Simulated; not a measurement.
PbBrF, settings compared

Launch command:

```bash
dft run input.yaml --threads 1 --pin off --max-ram 2560MiB --backend cpu --events-out ev --progress --plain --runs-dir out
```

Input:

```yaml
crystal:
  lattice:
    - [4.241367, 0.0, 0.0]
    - [0.0, 4.241367, 0.0]
    - [0.0, 0.0, 7.70143]
  atoms:
    - { symbol: Pb, position: [0.0, 0.5, 0.195] }
    - { symbol: Pb, position: [0.5, 0.0, 0.805] }
    - { symbol: Br, position: [0.0, 0.5, 0.65] }
    - { symbol: Br, position: [0.5, 0.0, 0.35] }
    - { symbol: F, position: [0.5, 0.5, 0.0] }
    - { symbol: F, position: [0.0, 0.0, 0.0] }
  symmetry: { tolerance: 0.0003 }
kpoints:
  mp_grid: { grid: [4, 4, 3], shift: [0, 0, 0] }
magnetization:
  spin_polarized: false
scf:
  occupations: { method: fermi_dirac, width: 0.0438 }
hamiltonian:
  pseudopotentials: { kind: paw }
  xc: pbe
basis:
  ecutwfc: 420
output:
  forces: true
  stress: true
  eigenvalues: true
```

Origin of the cell: a database entry, scaled a little.

Output of this run (shortened):

```
SCF iter   1: F=—  HF=-31000.321113 eV  Δρ=9.20e-4  dr2=1.29e-3
SCF iter   2: F=—  HF=-31000.322261 eV  Δρ=4.84e-4  dr2=2.84e-4
SCF iter   3: F=—  HF=-31000.322660 eV  Δρ=1.04e-4  dr2=1.52e-5
SCF iter   4: F=—  HF=-31000.322591 eV  Δρ=2.09e-5  dr2=6.41e-7
SCF iter   5: F=-31000.322591 eV  HF=-31000.322591 eV  Δρ=4.72e-6  dr2=3.38e-8
SCF iter   6: F=-31000.322591 eV  HF=-31000.322591 eV  Δρ=1.33e-6  dr2=2.44e-9
SCF 1 converged in 6 iterations: F = -31000.322591 eV  dr2 = 2.44e-9
SCF converged after 6 iterations
Free energy (F): -31000.322591 eV
Harris-Foulkes:  -31000.322591 eV  (|F-HF|=1.01e-9)
Internal energy: -31000.322591 eV  (E = F + TS)
E sigma→0 (E₀):  -31000.322591 eV
Fermi energy:    6.824209 eV
--- Per-component energies (eV) ---
  E_band       = -223.752892
  E_kinetic    = 1248.498235
  E_local      = -4453.929277  (includes V_loc(G=0)·N_el)
  E_nonlocal   = 987.500673
  E_hartree    = 1740.945198
  E_xc         = -1130.965964
  E_vxc        = -676.879951  (∫ρ·V_xc dr)
  E_paw        = -25697.341145  (= ΣΔE_a)
  E_vpaw       = -810.837654  (= ΣTr[D̂ρ^β])
  E_aug_tail   = 0.004190  (compensation charges beyond the density's cutoff)
  E_ewald      = -3695.034501
  E_smearing   = -0.000000  (= −TS)
  Σ components = -31000.322591   (vs F -31000.322591, Δ=0.00e0)
--- Forces (eV/Å), atoms counted from 1 ---
  atom   1  Pb     0.000000     0.000000    -0.180754
  atom   2  Pb     0.000000     0.000000     0.180754
  atom   3  Br     0.000000     0.000000    -0.029788
  atom   4  Br     0.000000     0.000000     0.029788
  atom   5  F      0.000000     0.000000    -0.000000
  atom   6  F      0.000000     0.000000     0.000000
  max |Σ_I F_I| component: 3.47e-18 eV/Å
--- Stress (GPa, compression-positive) ---
       -0.238614       0.000000       0.000000
        0.000000      -0.238614       0.000000
        0.000000       0.000000       0.035009
  P = ⅓ Tr σ = -0.1474 GPa (-1.474 kbar)
```

The same input was run again with these changes:

1. `scf.mixing.preconditioner` default → local_kerker
2. `kpoints.mp_grid.shift` [0, 0, 0] → [0.5, 0.5, 0.5]; `scf.lower_state_search` default → light; `basis.ecutwfc` 420 → "500 eV"
3. `scf.algorithm` default → density_mixing; `basis.ecutwfc` 420 → "25.7 Ry"
4. `basis.ecutwfc` 420 → "200 eV"; `scf.occupations.width` 0.0438 → default; `scf.occupations.method` fermi_dirac → tetrahedron_uncorrected

| run | end | SCF iterations | P (GPa) | max force component (eV/Å) | gap on mesh (eV) | moment (μB) | ΔE(σ→0) (meV/atom) |
| --- | --- | --- | --- | --- | --- | --- | --- |
| base | converged | 6 | -0.15 | 0.181 | 2.90 | – | 0 |
| 1 | converged | 6 | -0.15 | 0.181 | 2.90 | – | 0.00 |
| 2 | converged | 6 | -0.14 | 0.187 | 3.32 | – | -2.07 |
| 3 | converged | 6 | -0.18 | 0.191 | 2.90 | – | 38.54 |
| 4 | converged | 8 | -3.79 | 0.919 | 3.01 | – | 5520.41 |

Energies are compared only where functional, datasets, charge and starting cell are the same.

Not properties of the system: run 3 (too coarse or loose: `basis.ecutwfc` = "25.7 Ry"), run 4 (too coarse or loose: `basis.ecutwfc` = "200 eV").

Caveats of the base run: no spin-orbit coupling, though heavy elements are present.

Run 3: the cutoff lies below the datasets' advice.
Run 4: the cutoff lies below the datasets' advice.

The base run ran for 2.8 s on 1 thread of Arm Neoverse V2, with other jobs on the host, peak memory 0.37 GiB, from the program's own first density.
